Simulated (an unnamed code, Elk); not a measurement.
**Do two all-electron codes agree on MgB₂?**

```xyz
3
Lattice="3.0850 0.0000 0.0000 -1.5425 2.6717 0.0000 0.0000 0.0000 3.5230" Properties=species:S:1:pos:R:3 pbc="T T T"
Mg    0.0000    0.0000    0.0000
B     0.0000    1.7811    1.7615
B     1.5425    0.8906    1.7615
```

Atoms are numbered in the order listed.

The cell is COD entry 1000026, as deposited and not checked against the literature; nothing was relaxed.

Methods: DFT, PBE, all-electron LAPW, scalar-relativistic (unnamed code); DFT, PBE, all-electron APW+lo, Dirac cores, scalar-relativistic bands (Elk 11.2.3 with local patches).

For LAPW: a Γ-centred 15×15×12 k mesh, Fermi–Dirac smearing of 0.05 eV, basis error target 0.5 meV/atom, no spin polarisation. Elk uses a Γ-centred 12×12×9 k mesh, Fermi–Dirac smearing of 0.0816 eV, R·Kmax = 8 on the mean sphere radius, lmax = 10; local orbitals for empty d or f shells were added to the species files.

Levels are in eV from the Fermi level of each run, named by the unnamed code's filling and matched by band index.

```json
{"quantity": "third level below zero at L (0.500, 0.000, 0.500)", "unnamed code": "-3.533", "Elk": "-3.505", "difference": "+0.028"}
{"quantity": "highest filled level at L (0.500, 0.000, 0.500)", "unnamed code": "-1.277", "Elk": "-1.246", "difference": "+0.031"}
{"quantity": "lowest empty level at L (0.500, 0.000, 0.500)", "unnamed code": "5.701", "Elk": "5.736", "difference": "+0.035"}
{"quantity": "third level below zero at H (0.333, 0.333, 0.500)", "unnamed code": "-5.155", "Elk": "-5.135", "difference": "+0.020"}
{"quantity": "highest filled level at H (0.333, 0.333, 0.500)", "unnamed code": "-1.984", "Elk": "-1.956", "difference": "+0.028"}
{"quantity": "lowest empty level at H (0.333, 0.333, 0.500)", "unnamed code": "3.578", "Elk": "3.620", "difference": "+0.042"}
{"quantity": "third level below zero at M (0.500, 0.000, 0.000)", "unnamed code": "-8.512", "Elk": "-8.491", "difference": "+0.021"}
{"quantity": "highest filled level at M (0.500, 0.000, 0.000)", "unnamed code": "-2.163", "Elk": "-2.144", "difference": "+0.019"}
{"quantity": "lowest empty level at M (0.500, 0.000, 0.000)", "unnamed code": "0.226", "Elk": "0.249", "difference": "+0.023"}
{"quantity": "third empty level at M (0.500, 0.000, 0.000)", "unnamed code": "3.884", "Elk": "3.914", "difference": "+0.030"}
```

Task: How closely do the listed levels (all under 8 eV) agree, and where least?

Result: On average within 28 meV; the largest difference is 42 meV, for the lowest empty level at H (0.333, 0.333, 0.500). Mesh, smearing or basis can differ between the runs, so the differences give a measure of numerical error and don't rank the programs.

Wall time of the runs with 3 atoms in the input: unnamed code, 33 s on one thread of Arm Neoverse V2. The hosts were shared, so the times are rough. The unnamed code was a development build.
